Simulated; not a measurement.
**CaTiO₃: the gap against volume**

CaTiO₃, Pm-3m, a = 3.894 Å. The structure is a COD entry; whether it is the stable form wasn't checked. The program: PBE+U, PAW, 420 eV, Γ-centred 8×8×8 mesh on 5 atoms, Gaussian smearing 0.02 eV; U_eff Ti 4.00 eV; no spin polarisation. Shape and atoms are relaxed at each volume; x = ln(V/V0) with V0 = 11.805 Å³/atom. The gap is read at the mesh points alone.

```
      x gap y (eV)
-0.1278       2.630
-0.0943       2.566
-0.0619       2.500
-0.0305       2.432
 0.0000       2.364
 0.0296           ?
 0.0583       2.228
 0.0953       2.139
```

**Question.** Fit a straight line to the other rows, give the volume deformation potential of the gap and its pressure coefficient, and predict the missing gap. B0 = 173.6 GPa.

**Answer.** Means x = -0.02299, y = 2.4084; Σ(Δx)² = 0.03877, ΣΔxΔy = -0.08576; the slope is their ratio. y = 2.3576 − 2.2120 x. The slope is the deformation potential a = dE_g/d ln V = -2.21 eV, and dE_g/dP = −a/B0 = 12.7 meV/GPa. At x = 0.0296 the fit asked for gives 2.292 eV. The run gave 2.296 eV, so the fit is 0.004 eV too low, within the rms miss on the fitted rows (0.006 eV).

Semilocal functionals give gaps under the measured ones; changes of the gap mostly carry over better.

Symmetry holds off the tilts and polar distortions that many cubic perovskites undergo.

Cost: 8 runs of about 3.9 core-minutes in all, on Arm Neoverse V1 (shared hosts).